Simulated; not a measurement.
# Sensitivity of the gradients in BiPO4 to the input

Cell: a refined structure from the COD.

Space group P2_1/m (No. 11); a = 4.7090, b = 7.0730, c = 4.8710 Å, β = 96.24°.

```
site  Wyckoff  site symmetry       x       y       z
  Bi       2e              m  0.1675  0.7500  0.1434
   P       2e              m  0.3042  0.2500  0.3736
  O5       2e              m  0.2300  0.2500  0.6780
  O7       2e              m  0.3680  0.7500  0.5990
  O9       4f              1  0.1740  0.4210  0.2080
```

One atom of each set is listed.

Reference run. Method: Kohn–Sham DFT, PBE, plane waves and PAW, scalar-relativistic, 420 eV cutoff, Γ-centred 5×3×4 k-points, Fermi–Dirac smearing 0.02 eV.

Q: The input is changed as follows: `total_charge`: not typed → 1; `basis.xc_grid`: not typed → 1. What happens to V_zz (10²¹ V/m²) and η?

A: 

```csv
site,V_zz reference,η reference,V_zz changed,η changed
Bi,-25.7,0.11,-22.2,0.15
P,-1.39,0.61,-1.28,0.43
O5,9.71,0.62,9.38,0.66
O7,7.99,0.70,-6.55,0.94
O9,8.86,0.47,7.86,0.82
```

The largest change of V_zz along a kept axis is on Bi, from -25.7 to -22.2. In per cent, |V_zz| changes by -14 on Bi, -11 to -3 on O (all sites that start above 2, bar those whose gradient vanishes or changes sign or whose main axis turns by over 40°). Where |V_zz| stays above 0.1 and the axes keep their order, η moves most on O9, from 0.47 to 0.82. On O7 the largest principal value lies along another axis in the second run, so the two V_zz can't be compared directly. The changed cell holds a charge of +1 on a uniform background, so it isn't the neutral crystal. It has an odd number of electrons and no spin polarisation, so the extra carrier is shared by both spins and spread out, where a real one carries spin and can localise. The gap no longer holds the Fermi energy in the changed run, so its gradients also hang on the k-mesh and the smearing. SCF iterations: 7 and 11.

On the reference run: The calculated pressure of 6 GPa (PBE) comes partly from the unrelaxed atoms: it is 3.2 GPa once they are relaxed in the same cell. The largest force is 0.6 eV/Å, so the atoms aren't at the calculated equilibrium and relaxing them would move these values. Spin–orbit coupling is left out, which by the program's warning shifts gradients at and beside heavy atoms such as Bi by some per cent, and by up to a factor of two.

Timing: 3 timed runs behind this (inputs of 12 atoms) needed 14 to 42 s of wall time each, on one thread of Intel Xeon Platinum 8488C (Sapphire Rapids). Launch command: `dft run input.yaml --threads 1 --pin off --max-ram 2560MiB --backend cpu --events-out ev --progress --plain --runs-dir out`. The hosts were shared with other jobs. The program was a development build.
